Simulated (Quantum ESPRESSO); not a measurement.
# CrB2 (P6/mmm) in Quantum ESPRESSO: settings compared, part 2 of 2

Quantum ESPRESSO 7.5.

## Step 3: Single point, LDA, collinear spin, ferromagnetic start, 7.35 Å³/atom

Contents of pw.in:

```
&CONTROL
  calculation = 'scf'
  prefix = 'pwscf'
  outdir = './tmp'
  pseudo_dir = './pseudo'
  tprnfor = .true.
  tstress = .true.
  disk_io = 'nowf'
/
&SYSTEM
  ibrav = 0
  nat = 3
  ntyp = 2
  ecutwfc = 45
  ecutrho = 360
  nbnd = 19
  occupations = 'smearing'
  smearing = 'fd'
  degauss = 0.00367493
  nspin = 2
  starting_magnetization(1) = 0.2143
  starting_magnetization(2) = 0
/
&ELECTRONS
  conv_thr = 6d-10
  electron_maxstep = 120
  mixing_beta = 0.3
/
ATOMIC_SPECIES
Cr    51.9961 cr_lda_v1.5.uspp.F.UPF
B     10.8100 b_lda_v1.4.uspp.F.UPF
CELL_PARAMETERS angstrom
   2.9093707429    0.0000000000    0.0000000000
  -1.4546853714    2.5195889723    0.0000000000
   0.0000000000    0.0000000000    3.0073293538
ATOMIC_POSITIONS crystal
Cr     0.0000000000    0.0000000000    0.0000000000
B      0.6666666667    0.3333333333    0.5000000000
B      0.3333333333    0.6666666667    0.5000000000
K_POINTS automatic
10 10 9 0 0 0
```

Potentials or basis: GBRV 1.5 LDA.

Command:

```console
OMP_NUM_THREADS=1 mpirun -n 2 pw.x -nk 2 -in pw.in > pw.out
```

pw.out:

```text
This program is part of the open-source Quantum ESPRESSO suite
     for quantum simulation of materials; please cite
[... 6 lines left out ...]
     using ibrav=0 with symmetry is DISCOURAGED, use correct ibrav instead

     K-points division:     npool     =       2
     Subspace diagonalization in iterative solution of the eigenvalue problem:
     a serial algorithm will be used

     G-vector sticks info
     --------------------
     sticks:   dense  smooth     PW     G-vecs:    dense   smooth      PW
     Sum         745     379    121                17147     6067    1105

     Using Slab Decomposition

     bravais-lattice index     =            0
     lattice parameter (alat)  =       5.4979  a.u.
     unit-cell volume          =     148.7669 (a.u.)^3
     number of atoms/cell      =            3
     number of atomic types    =            2
     number of electrons       =        20.00
     number of Kohn-Sham states=           19
     kinetic-energy cutoff     =      45.0000  Ry
     charge density cutoff     =     360.0000  Ry
     scf convergence threshold =      6.0E-10
     mixing beta               =       0.3000
     number of iterations used =            8  plain     mixing
     Exchange-correlation=  SLA  PZ   NOGX NOGC
                           (   1   1   0   0   0   0   0)

     celldm(1)=   5.497914  celldm(2)=   0.000000  celldm(3)=   0.000000
     celldm(4)=   0.000000  celldm(5)=   0.000000  celldm(6)=   0.000000

[... 130 lines left out ...]
     Check: negative core charge=   -0.000007
     Generating pointlists ...
     new r_m :   0.3196 (alat units)  1.7574 (a.u.) for type    1
     new r_m :   0.2382 (alat units)  1.3094 (a.u.) for type    2

     Initial potential from superposition of free atoms

     starting charge      18.9995, renormalised to      20.0000

     negative rho (up, down):  4.582E-04 2.923E-04
     Starting wfcs are   18 randomized atomic wfcs +    1 random wfcs

     Self-consistent Calculation

     iteration #  1     ecut=    45.00 Ry     beta= 0.30
     Davidson diagonalization with overlap
     ethr =  1.00E-02,  avg # of iterations =  4.9

     negative rho (up, down):  5.311E-04 5.033E-04
[... 295 lines left out ...]
     iteration # 26     ecut=    45.00 Ry     beta= 0.30
     Davidson diagonalization with overlap
     ethr =  4.88E-12,  avg # of iterations =  2.1

     negative rho (up, down):  2.056E-04 4.792E-04

     Magnetic moment per site  (integrated on atomic sphere of radius R)
     atom   1 (R=0.320)  charge= 11.7646  magn=  0.4548
     atom   2 (R=0.238)  charge=  1.3130  magn=  0.0010
     atom   3 (R=0.238)  charge=  1.3130  magn=  0.0010

     End of self-consistent calculation

     Number of k-points >= 100: set verbosity='high' to print the bands.

     the Fermi energy is    17.5146 ev

!    total energy              =    -188.33651801 Ry
     estimated scf accuracy    <          4.8E-11 Ry
     smearing contrib. (-TS)   =      -0.00147426 Ry
     internal energy E=F+TS    =    -188.33504375 Ry

     The total energy is F=E-TS. E is the sum of the following terms:
     one-electron contribution =     -65.30089324 Ry
     hartree contribution      =      44.57078293 Ry
     xc contribution           =     -28.39717745 Ry
     ewald contribution        =    -139.20775598 Ry

     total magnetization       =     0.51 Bohr mag/cell
     absolute magnetization    =     0.51 Bohr mag/cell

     convergence has been achieved in  26 iterations

     negative rho (up, down):  2.056E-04 4.792E-04

     Forces acting on atoms (cartesian axes, Ry/au):

     atom    1 type  1   force =     0.00000000    0.00000000    0.00000000
     atom    2 type  2   force =    -0.00000000   -0.00000000    0.00000000
     atom    3 type  2   force =     0.00000000    0.00000000   -0.00000000

     Total force =     0.000000     Total SCF correction =     0.000000

     Computing stress (Cartesian axis) and pressure

     negative rho (up, down):  2.056E-04 4.792E-04
          total   stress  (Ry/bohr**3)                   (kbar)     P=      -34.00
   0.00004998  -0.00000000   0.00000000            7.35       -0.00        0.00
  -0.00000000   0.00004998   0.00000000           -0.00        7.35        0.00
   0.00000000   0.00000000  -0.00079337            0.00        0.00     -116.71

=------------------------------------------------------------------------------=
   JOB DONE.
=------------------------------------------------------------------------------=
```

What came out:

```
Free energy                                           : -2562.4489 eV
Pressure                                              : -3.4 GPa
Band gap on the k mesh                                : none (metal or under the smearing width)
Net moment                                            : 0.51 μB per cell
Absolute moment                                       : 0.51 μB per cell
Site moments                                          : Cr +0.45; B +0.00 μB
Valence electrons inside the program's atomic spheres : Cr 11.76; B 1.31
```

Caveat: a cell with one magnetic atom can't hold antiferromagnetic order, which such compounds often take.

## Step 4: Single point, LDA, collinear spin, ferromagnetic start, 7.50 Å³/atom

Edit pw.in of step 3 so:

```diff
@@ -32,5 +32,5 @@
 CELL_PARAMETERS angstrom
-   2.9093707429    0.0000000000    0.0000000000
-  -1.4546853714    2.5195889723    0.0000000000
-   0.0000000000    0.0000000000    3.0073293538
+   2.9298599443    0.0000000000    0.0000000000
+  -1.4649299722    2.5373331413    0.0000000000
+   0.0000000000    0.0000000000    3.0285084273
 ATOMIC_POSITIONS crystal
```

Command:

```console
OMP_NUM_THREADS=1 mpirun -n 2 pw.x -nk 2 -in pw.in > pw.out
```

It converged, with:

```
Free energy                                           : -2562.4302 eV
Pressure                                              : -9.4 GPa
Band gap on the k mesh                                : none (metal or under the smearing width)
Net moment                                            : 0.56 μB per cell
Absolute moment                                       : 0.57 μB per cell
Site moments                                          : Cr +0.51; B +0.00 μB
Valence electrons inside the program's atomic spheres : Cr 11.79; B 1.32
```

Caveat: a cell with one magnetic atom can't hold antiferromagnetic order, which such compounds often take.

## Step 5: Single point, LDA, collinear spin, ferromagnetic start, 7.66 Å³/atom

Edit pw.in of step 4 so:

```diff
@@ -32,5 +32,5 @@
 CELL_PARAMETERS angstrom
-   2.9298599443    0.0000000000    0.0000000000
-  -1.4649299722    2.5373331413    0.0000000000
-   0.0000000000    0.0000000000    3.0285084273
+   2.9500665135    0.0000000000    0.0000000000
+  -1.4750332567    2.5548325435    0.0000000000
+   0.0000000000    0.0000000000    3.0493953523
 ATOMIC_POSITIONS crystal
```

Command:

```console
OMP_NUM_THREADS=1 mpirun -n 2 pw.x -nk 2 -in pw.in > pw.out
```

It converged, with:

| Item | Value |
| --- | --- |
| Free energy | -2562.3950 eV |
| Pressure | -14.6 GPa |
| Band gap on the k mesh | none (metal or under the smearing width) |
| Net moment | 0.65 μB per cell |
| Absolute moment | 0.67 μB per cell |
| Site moments | Cr +0.60; B -0.00 μB |
| Valence electrons inside the program's atomic spheres | Cr 11.81; B 1.33 |

Caveat: a cell with one magnetic atom can't hold antiferromagnetic order, which such compounds often take.

## Step 6: Single point, LDA, collinear spin, ferromagnetic start, 7.82 Å³/atom

Edit pw.in of step 5 so:

```diff
@@ -32,5 +32,5 @@
 CELL_PARAMETERS angstrom
-   2.9500665135    0.0000000000    0.0000000000
-  -1.4750332567    2.5548325435    0.0000000000
-   0.0000000000    0.0000000000    3.0493953523
+   2.9700000000    0.0000000000    0.0000000000
+  -1.4850000000    2.5720954492    0.0000000000
+   0.0000000000    0.0000000000    3.0700000000
 ATOMIC_POSITIONS crystal
```

Potentials or basis: GBRV 1.5 LDA.

Command:

```console
OMP_NUM_THREADS=1 mpirun -n 2 pw.x -nk 2 -in pw.in > pw.out
```

Results (log left out):

```
Free energy                                           : -2562.3461 eV
Pressure                                              : -18.8 GPa
Band gap on the k mesh                                : none (metal or under the smearing width)
Net moment                                            : 0.86 μB per cell
Absolute moment                                       : 0.89 μB per cell
Site moments                                          : Cr +0.80; B -0.00 μB
Valence electrons inside the program's atomic spheres : Cr 11.83; B 1.33
```

Caveat: a cell with one magnetic atom can't hold antiferromagnetic order, which such compounds often take.

## Step 7: Single point, LDA, collinear spin, ferromagnetic start, 7.97 Å³/atom

Edit pw.in of step 6 so:

```diff
@@ -32,5 +32,5 @@
 CELL_PARAMETERS angstrom
-   2.9700000000    0.0000000000    0.0000000000
-  -1.4850000000    2.5720954492    0.0000000000
-   0.0000000000    0.0000000000    3.0700000000
+   2.9896694474    0.0000000000    0.0000000000
+  -1.4948347237    2.5891296903    0.0000000000
+   0.0000000000    0.0000000000    3.0903317183
 ATOMIC_POSITIONS crystal
```

Command:

```console
OMP_NUM_THREADS=1 mpirun -n 2 pw.x -nk 2 -in pw.in > pw.out
```

The run converged. Its results:

- Free energy: -2562.2854 eV
- Pressure: -22.7 GPa
- Band gap on the k mesh: none (metal or under the smearing width)
- Net moment: 1.02 μB per cell
- Absolute moment: 1.08 μB per cell
- Site moments: Cr +0.96; B -0.01 μB
- Valence electrons inside the program's atomic spheres: Cr 11.85; B 1.34

Caveat: a cell with one magnetic atom can't hold antiferromagnetic order, which such compounds often take.

## Step 8: Single point, LDA, collinear spin, ferromagnetic start, 8.13 Å³/atom

Edit pw.in of step 7 so:

```diff
@@ -32,5 +32,5 @@
 CELL_PARAMETERS angstrom
-   2.9896694474    0.0000000000    0.0000000000
-  -1.4948347237    2.5891296903    0.0000000000
-   0.0000000000    0.0000000000    3.0903317183
+   3.0090834293    0.0000000000    0.0000000000
+  -1.5045417147    2.6059426919    0.0000000000
+   0.0000000000    0.0000000000    3.1103993697
 ATOMIC_POSITIONS crystal
```

Command:

```console
OMP_NUM_THREADS=1 mpirun -n 2 pw.x -nk 2 -in pw.in > pw.out
```

The run converged. Its results:

* Free energy: -2562.2145 eV
* Pressure: -26.0 GPa
* Band gap on the k mesh: none (metal or under the smearing width)
* Net moment: 1.18 μB per cell
* Absolute moment: 1.27 μB per cell
* Site moments: Cr +1.12; B -0.01 μB
* Valence electrons inside the program's atomic spheres: Cr 11.87; B 1.35

Caveat: a cell with one magnetic atom can't hold antiferromagnetic order, which such compounds often take.

## Step 9: Single point, LDA, collinear spin, ferromagnetic start, 8.29 Å³/atom

Edit pw.in of step 8 so:

```diff
@@ -32,5 +32,5 @@
 CELL_PARAMETERS angstrom
-   3.0090834293    0.0000000000    0.0000000000
-  -1.5045417147    2.6059426919    0.0000000000
-   0.0000000000    0.0000000000    3.1103993697
+   3.0282500826    0.0000000000    0.0000000000
+  -1.5141250413    2.6225415005    0.0000000000
+   0.0000000000    0.0000000000    3.1302113648
 ATOMIC_POSITIONS crystal
```

Potentials or basis: GBRV 1.5 LDA.

Command:

```console
OMP_NUM_THREADS=1 mpirun -n 2 pw.x -nk 2 -in pw.in > pw.out
```

It converged, with:

- Free energy: -2562.1337 eV
- Pressure: -29.3 GPa
- Band gap on the k mesh: none (metal or under the smearing width)
- Net moment: 1.26 μB per cell
- Absolute moment: 1.36 μB per cell
- Site moments: Cr +1.21; B -0.01 μB
- Valence electrons inside the program's atomic spheres: Cr 11.88; B 1.35

Caveat: a cell with one magnetic atom can't hold antiferromagnetic order, which such compounds often take.

## Step 10: Equation of state, LDA, collinear spin, ferromagnetic start

No new run: the results of the series are fitted here.

What came out:

```yaml
Equilibrium_volume: "7.26 Å³/atom (rough: see the caveat)"
Bulk_modulus_at_fixed_shape_and_positions: 311 GPa (rough)
```

Energy against volume, from the lowest point:
```csv
volume (Å³/atom),energy (meV/atom)
7.348,0.00
7.505,6.22
7.661,17.95
7.817,34.25
7.974,54.48
8.130,78.13
8.286,105.06
```

Caveat: the minimum lies near or beyond the end of the volumes run; the cell was scaled at fixed shape and fractional positions, which overstates the stiffness of a crystal with free parameters, most of all of layers and chains.

## Step 11: The reference run

An earlier run on the cell as given: functional PBEsol; potentials or basis GBRV 1.5 PBEsol; cutoff 612 eV; density cutoff 4898 eV; k mesh 10 × 10 × 9; occupations fermi-dirac, width 0.05 eV; collinear spin, ferromagnetic start; starting moments [3.0, 0.0, 0.0] μB.

* Pressure: -10.7 GPa
* Band gap on the k mesh: none (metal or under the smearing width)
* Net moment: 1.23 μB per cell
* Absolute moment: 1.32 μB per cell
* Site moments: Cr +1.16; B -0.01 μB
* Valence electrons inside the program's atomic spheres: Cr 11.81; B 1.33

## Step 12: Overview

| task | level | potentials or basis | form of the LDA correlation | gap on the mesh (eV) | pressure (GPa) | moment (μB) |
| --- | --- | --- | --- | --- | --- | --- |
| band structure | PBEsol | GBRV 1.5 PBEsol | - | none | -10.7 | 1.23 |
| equation of state | LDA | GBRV 1.5 LDA | PZ81 | - | - | - |
| single point | PBEsol | GBRV 1.5 PBEsol | - | none | -10.7 | 1.23 |

Alike in all rows: spin collinear, ferromagnetic start; cell as given; k mesh 10 × 10 × 9; cutoff (eV) 612; smearing fermi-dirac 0.05 eV.

Caveats: a cell with one magnetic atom can't hold antiferromagnetic order, which such compounds often take (some runs); the minimum lies near or beyond the end of the volumes run (some runs); the cell was scaled at fixed shape and fractional positions, which overstates the stiffness of a crystal with free parameters, most of all of layers and chains (some runs).

Absolute energies hang on the potentials; compare differences alone.
